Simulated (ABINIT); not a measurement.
# Bi2TeSe2 (Skippenite) (R-3m) in ABINIT: reference runs

Reference runs on Bi2TeSe2 (Skippenite): the cell as given.

All numbers are computed with ABINIT 10.8.3 (patched build); they aren't measurements. Logs are shortened: lines on timing, memory, paths and dates and some standing lists are left out, and cuts for length are marked. The log counts tension as positive stress, the text compression.

## 1. Starting point

The structure is trigonal, space group R-3m (No. 166). The conventional cell has a = 4.183 Å, b = 4.183 Å, c = 29.137 Å, α = 90.00°, β = 90.00°, γ = 120.00°. Bi (site symmetry 3m) has 3 Se at 2.93 Å and 3 Te at 3.06 Å as nearest neighbours. Te (site symmetry -3m) is surrounded by 6 Bi at 3.06 Å. Se (site symmetry 3m) is surrounded by 3 Bi at 2.93 Å.

## 2. Single point, PBE

Contents of run.abi:

```
# Pseudopotentials
pp_dirpath "./"
pseudos "Bi.GGA_PBE-JTH.xml, Te.GGA_PBE-JTH.xml, Se.GGA_PBE-JTH.xml"

# Structure
structure "poscar:POSCAR"
natom 5

# Plane-wave basis
ecut 22.0
pawecutdg 44.0

# k points
kptopt 1
ngkpt 7 7 7
nshiftk 1
shiftk 0.0 0.0 0.0

# Exchange and correlation
ixc 11

# Bands and occupations
nband 29
occopt 3
tsmear 0.05 eV

# SCF cycle
nstep 100
tolvrs 1.0e-9

# Output
iomode 3
prtwf 0
prtden 0
prteig 0
prtebands 0
```

Contents of POSCAR:

```
Bi2TeSe2
1.0
    2.0915000000      1.2075280880      9.7123333333
   -2.0915000000      1.2075280880      9.7123333333
    0.0000000000     -2.4150561760      9.7123333333
Bi Te Se
2 1 2
Direct
    0.6019400000      0.6019400000      0.6019400000  Bi
    0.3980600000      0.3980600000      0.3980600000  Bi
    0.0000000000      0.0000000000      0.0000000000  Te
    0.7884000000      0.7884000000      0.7884000000  Se
    0.2116000000      0.2116000000      0.2116000000  Se
```

Potentials or basis: JTH PAW PBE v2.0.

The run is started by

```bash
> abinit run.abi > log 2>&1
```

run.abo:

```text
.Version 10.8.3 of ABINIT
 Symmetries : space group R-3 m (#166); Bravais hR (rhombohedral)
================================================================================
 Values of the parameters that define the memory need of the present run
     intxc =       0    ionmov =       0      iscf =      17    lmnmax =      18
     lnmax =       6     mgfft =      80  mpssoang =       3    mqgrid =    3001
     natom =       5  nloc_mem =       2    nspden =       1   nspinor =       1
    nsppol =       1      nsym =      12    n1xccc =       1    ntypat =       3
    occopt =       3   xclevel =       2
       mpw =        4943          nfft =      512000          nkpt =          44
 PAW method is used; the additional fine FFT grid is defined by:
   mgfftf=       120    nfftf =   1728000
================================================================================
================================================================================

--------------------------------------------------------------------------------
------------- Echo of variables that govern the present computation ------------
--------------------------------------------------------------------------------
 -outvars: echo values of preprocessed input variables --------
            acell      1.0000000000E+00  1.0000000000E+00  1.0000000000E+00 Bohr
              amu      2.08980370E+02  1.27600000E+02  7.89600000E+01
             ecut      2.20000000E+01 Hartree
              ixc          11
         kptrlatt        7    0    0      0    7    0      0    0    7
          kptrlen      5.53330707E+01
            natom           5
            nband          29
            ngfft          80      80      80
          ngfftdg         120     120     120
             nkpt          44
            nstep         100
             nsym          12
           ntypat           3
           occopt           3
        pawecutdg      4.40000000E+01 Hartree
         pawxcdev           0
           prtden           0
        prtebands           0
           prteig           0
            prtwf           0
            rprim      3.9523621923E+00  2.2818973757E+00  1.8353650043E+01
                      -3.9523621923E+00  2.2818973757E+00  1.8353650043E+01
                       0.0000000000E+00 -4.5637947513E+00  1.8353650043E+01
          spgroup         166
           tolvrs      1.00000000E-09
           tsmear      1.83746611E-03 Hartree
            typat      1  1  2  3  3
           useylm           1
           xangst      3.6112307861E-17 -2.9407999714E-16  1.7538725780E+01
                      -1.5081450881E-16  5.9078107840E-17  1.1598274220E+01
                       0.0000000000E+00  0.0000000000E+00  0.0000000000E+00
                      -8.0956929527E-17  3.4602353249E-16  2.2971610800E+01
                       2.2206457202E-17 -1.9147962925E-17  6.1653892000E+00
            xcart      6.8242371631E-17 -5.5573065370E-16  3.3143388321E+01
                      -2.8499811746E-16  1.1164144385E-16  2.1917561809E+01
                       0.0000000000E+00  0.0000000000E+00  0.0000000000E+00
                      -1.5298642480E-16  6.5388970952E-16  4.3410053083E+01
                       4.1964122338E-17 -3.6184405796E-17  1.1650897048E+01
             xred      6.0194000000E-01  6.0194000000E-01  6.0194000000E-01
                       3.9806000000E-01  3.9806000000E-01  3.9806000000E-01
                       0.0000000000E+00  0.0000000000E+00  0.0000000000E+00
                       7.8840000000E-01  7.8840000000E-01  7.8840000000E-01
                       2.1160000000E-01  2.1160000000E-01  2.1160000000E-01
            znucl       83.00000   52.00000   34.00000

================================================================================

 chkinp: Checking input parameters for consistency.

================================================================================
== DATASET  1 ==================================================================

--- !DatasetInfo
iteration_state: {dtset: 1, }
dimensions: {natom: 5, nkpt: 44, mband: 29, nsppol: 1, nspinor: 1, nspden: 1, mpw: 4943, }
cutoff_energies: {ecut:  22.0, pawecutdg:  44.0, }
electrons: {nelect:   4.80000000E+01, charge:   0.00000000E+00, occopt:   3.00000000E+00, tsmear:   1.83746611E-03, }
meta: {optdriver: 0, ionmov: 0, optcell: 0, iscf: 17, paral_kgb: 0, }
...

 Exchange-correlation functional for the present dataset will be:
  GGA: Perdew-Burke-Ernzerhof functional - ixc=11
  J.P.Perdew, K.Burke, M.Ernzerhof, PRL 77, 3865 (1996)

 Real(R)+Recip(G) space primitive vectors, cartesian coordinates (Bohr,Bohr^-1):
 R(1)=  3.9523622  2.2818974 18.3536500  G(1)=  0.1265066  0.0730386  0.0181617
 R(2)= -3.9523622  2.2818974 18.3536500  G(2)= -0.1265066  0.0730386  0.0181617
 R(3)=  0.0000000 -4.5637948 18.3536500  G(3)=  0.0000000 -0.1460773  0.0181617
 Unit cell volume ucvol=  9.9317675E+02 bohr^3
 Angles (23,13,12)=  2.41252721E+01  2.41252721E+01  2.41252721E+01 degrees

 Coarse grid specifications (used for wave-functions):

 getcut: wavevector=  0.0000  0.0000  0.0000  ngfft=  80  80  80
         ecut(hartree)=     22.000   => boxcut(ratio)=   2.00462

 Fine grid specifications (used for densities):

 getcut: wavevector=  0.0000  0.0000  0.0000  ngfft= 120 120 120
         ecut(hartree)=     44.000   => boxcut(ratio)=   2.12504

--- Pseudopotential description ------------------------------------------------
- pspini: atom type   1  psp file is ./Bi.GGA_PBE-JTH.xml
 Pseudopotential format is: paw10
 basis_size (lnmax)=  6 (lmn_size= 18), orbitals=   0   0   1   1   2   2
 Spheres core radius: rc_sph= 2.41230754
[... 76 lines left out ...]
xred      :
- [  6.0194E-01,   6.0194E-01,   6.0194E-01, Bi]
- [  3.9806E-01,   3.9806E-01,   3.9806E-01, Bi]
- [  0.0000E+00,   0.0000E+00,   0.0000E+00, Te]
- [  7.8840E-01,   7.8840E-01,   7.8840E-01, Se]
- [  2.1160E-01,   2.1160E-01,   2.1160E-01, Se]
cartesian_forces: # hartree/bohr
- [  9.70608275E-18,   9.61430739E-18,  -3.60084346E-02, ]
- [ -9.70608275E-18,  -7.99252393E-18,   3.60084346E-02, ]
- [  9.62964972E-36,   8.10891729E-19,  -0.00000000E+00, ]
- [ -3.72328348E-19,  -1.74171985E-18,  -9.15596250E-03, ]
- [  3.72328348E-19,  -6.90955331E-19,   9.15596250E-03, ]
force_length_stats: {min:   8.10891729E-19, max:   3.60084346E-02, mean:   1.80657588E-02, }
...

 Integrated electronic density in atomic spheres:
 ------------------------------------------------
 Atom  Sphere_radius  Integrated_density
    1        2.41231         12.09893462
    2        2.41231         12.09893462
    3        2.31107          3.20227410
    4        2.21132          3.85000001
    5        2.21132          3.85000001

================================================================================

 ----iterations are completed or convergence reached----

 Mean square residual over all n,k,spin=   80.942E-08; max=  21.742E-05
 reduced coordinates (array xred) for    5 atoms
       0.601940000000      0.601940000000      0.601940000000
       0.398060000000      0.398060000000      0.398060000000
       0.000000000000      0.000000000000      0.000000000000
       0.788400000000      0.788400000000      0.788400000000
       0.211600000000      0.211600000000      0.211600000000
 rms dE/dt=  4.3128E-01; max dE/dt=  6.6089E-01; dE/dt below (all hartree)
    1       0.660886207373      0.660886207373      0.660886207373
    2      -0.660886207373     -0.660886207373     -0.660886207373
    3       0.000000000000      0.000000000000      0.000000000000
    4       0.168045331503      0.168045331503      0.168045331503
    5      -0.168045331503     -0.168045331503     -0.168045331503

 cartesian coordinates (angstrom) at end:
    1      0.00000000000000    -0.00000000000000    17.53872577993980
    2     -0.00000000000000     0.00000000000000    11.59827421996019
    3      0.00000000000000     0.00000000000000     0.00000000000000
    4     -0.00000000000000     0.00000000000000    22.97161079992116
    5      0.00000000000000    -0.00000000000000     6.16538919997884

 cartesian forces (hartree/bohr) at end:
    1      0.00000000000000     0.00000000000000    -0.03600843460607
    2     -0.00000000000000    -0.00000000000000     0.03600843460607
    3      0.00000000000000     0.00000000000000    -0.00000000000000
    4     -0.00000000000000    -0.00000000000000    -0.00915596249819
    5      0.00000000000000    -0.00000000000000     0.00915596249819
 frms,max,avg= 1.3566817E-02 3.6008435E-02   0.000E+00  0.000E+00  0.000E+00 h/b

 cartesian forces (eV/Angstrom) at end:
    1      0.00000000000000     0.00000000000000    -1.85162815528570
    2     -0.00000000000000    -0.00000000000000     1.85162815528570
    3      0.00000000000000     0.00000000000000    -0.00000000000000
    4     -0.00000000000000    -0.00000000000000    -0.47081852171189
    5      0.00000000000000    -0.00000000000000     0.47081852171189
 frms,max,avg= 6.9763380E-01 1.8516282E+00   0.000E+00  0.000E+00  0.000E+00 e/A
 length scales=  1.000000000000  1.000000000000  1.000000000000 bohr
              =  0.529177210544  0.529177210544  0.529177210544 angstroms
 Fermi (or HOMO) energy (hartree) =   0.06965   Average Vxc (hartree)=  -0.34304
 Eigenvalues (hartree) for nkpt=  44  k points:
 kpt#   1, nband= 29, wtk=  0.00292, kpt=  0.0000  0.0000  0.0000 (reduced coord)
  -0.78778   -0.78778   -0.78767   -0.78767   -0.78753   -0.78741   -0.78719   -0.78719
  -0.78703   -0.78703   -0.46153   -0.42917   -0.39417   -0.30302   -0.23623   -0.01536
  -0.01263   -0.00920   -0.00920    0.00382    0.00382    0.02569    0.02569    0.06066
   0.07818    0.09723    0.09723    0.14536    0.16078
      occupation numbers for kpt#   1
   2.00000    2.00000    2.00000    2.00000    2.00000    2.00000    2.00000    2.00000
   2.00000    2.00000    2.00000    2.00000    2.00000    2.00000    2.00000    2.00000
   2.00000    2.00000    2.00000    2.00000    2.00000    2.00000    2.00000    1.98514
   0.01911    0.00000    0.00000    0.00000    0.00000
 prteigrs : prtvol=0 or 1, do not print more k-points.

--- !EnergyTerms
iteration_state     : {dtset: 1, }
comment             : Components of total free energy in Hartree
kinetic             :  1.86481752484276E+01
hartree             :  5.15928226463485E+01
xc                  : -2.17948340420420E+01
Ewald energy        : -1.19211470727330E+02
psp_core            :  1.10424972822390E+01
local_psp           : -1.57476761342140E+02
PAW spherical_terms :  4.53737185787062E+01
internal            : -1.71825852355791E+02
'-kT*entropy'       : -1.67046193667550E-06
total_energy        : -1.71825854026253E+02
total_energy_eV     : -4.67561968095391E+03
...

--- !EnergyTermsDC
iteration_state     : {dtset: 1, }
comment             : '"Double-counting" decomposition of free energy'
band_energy         : -1.99588300589121E+01
Ewald energy        : -1.19211470727330E+02
psp_core            :  1.10424972822390E+01
xc_dc               : -5.74750797479160E+01
PAW spherical_terms :  1.37770341405213E+01
internal            : -1.71825849111398E+02
'-kT*entropy'       : -1.67046193667550E-06
total_energy_dc     : -1.71825850781860E+02
total_energy_dc_eV  : -4.67561959266948E+03
...

--- !EnergyTermsWithPAWCore
iteration_state     : {dtset: 1, }
comment             : 'Components of total free energy, including PAW core contributions'
Total energy        : -5.47166447067012E+04
Total energy DC     : -5.47166447034568E+04
Total energy (eV)   : -1.48891575319816E+06
Total energy DC (eV): -1.48891575310987E+06
...

 Cartesian components of stress tensor (hartree/bohr^3)
  sigma(1 1)= -1.56295841E-04  sigma(3 2)=  0.00000000E+00
  sigma(2 2)= -1.56295841E-04  sigma(3 1)=  0.00000000E+00
  sigma(3 3)= -1.66555678E-04  sigma(2 1)=  0.00000000E+00

-Cartesian components of stress tensor (GPa)         [Pressure=  4.6990E+00 GPa]
- sigma(1 1)= -4.59838240E+00  sigma(3 2)=  0.00000000E+00
- sigma(2 2)= -4.59838239E+00  sigma(3 1)=  0.00000000E+00
- sigma(3 3)= -4.90023722E+00  sigma(2 1)=  0.00000000E+00

== END DATASET(S) ==============================================================
================================================================================

 -outvars: echo values of variables after computation  --------
            acell      1.0000000000E+00  1.0000000000E+00  1.0000000000E+00 Bohr
           etotal     -1.7182585078E+02
            fcart      9.7060827450E-18  9.6143073876E-18 -3.6008434606E-02
                      -9.7060827450E-18 -7.9925239302E-18  3.6008434606E-02
                       9.6296497219E-36  8.1089172872E-19 -0.0000000000E+00
                      -3.7232834784E-19 -1.7417198547E-18 -9.1559624982E-03
                       3.7232834784E-19 -6.9095533142E-19  9.1559624982E-03
            rprim      3.9523621923E+00  2.2818973757E+00  1.8353650043E+01
                      -3.9523621923E+00  2.2818973757E+00  1.8353650043E+01
                       0.0000000000E+00 -4.5637947513E+00  1.8353650043E+01
           strten     -1.5629584091E-04 -1.5629584073E-04 -1.6655567784E-04
                       0.0000000000E+00  0.0000000000E+00  0.0000000000E+00
           xangst      3.6112307861E-17 -2.9407999714E-16  1.7538725780E+01
                      -1.5081450881E-16  5.9078107840E-17  1.1598274220E+01
                       0.0000000000E+00  0.0000000000E+00  0.0000000000E+00
                      -8.0956929527E-17  3.4602353249E-16  2.2971610800E+01
                       2.2206457202E-17 -1.9147962925E-17  6.1653892000E+00
             xred      6.0194000000E-01  6.0194000000E-01  6.0194000000E-01
                       3.9806000000E-01  3.9806000000E-01  3.9806000000E-01
                       0.0000000000E+00  0.0000000000E+00  0.0000000000E+00
                       7.8840000000E-01  7.8840000000E-01  7.8840000000E-01
                       2.1160000000E-01  2.1160000000E-01  2.1160000000E-01
 Calculation completed.
```

It took 15 min on 1 thread of Arm Neoverse V2, shared host; peak memory 0.93 GiB.

Results:

```
Free energy                                           : -4675.6196 eV
Pressure                                              : 4.7 GPa
Largest force                                         : 1.852 eV/Å
Band gap on the k mesh                                : 0.48 eV, direct
Valence electrons inside the program's atomic spheres : Bi 12.10; Te 3.20; Se 3.85
```

Forces in eV/Å, atoms in the order of the input:
```
Bi   0.000  0.000 -1.852
Bi   0.000  0.000  1.852
Te   0.000  0.000  0.000
Se   0.000  0.000 -0.471
Se   0.000  0.000  0.471
```

Levels at points of the mesh, in eV from the valence-band top:
| k point | band 22 | band 23 | band 24 | band 25 | band 26 | band 27 |
| --- | --- | --- | --- | --- | --- | --- |
| (0.00, 0.00, 0.00) | -0.95 | -0.95 | 0.00 | 0.48 | 1.00 | 1.00 |

Caveat: spin-orbit coupling is left out, which as a rule narrows the gap of such compounds by several tenths of an eV; an odd mesh through Γ misses points on the zone boundary, where band edges often lie; forces of over 1 eV/Å show positions far from the minimum, so gaps and moduli don't describe the material at rest.
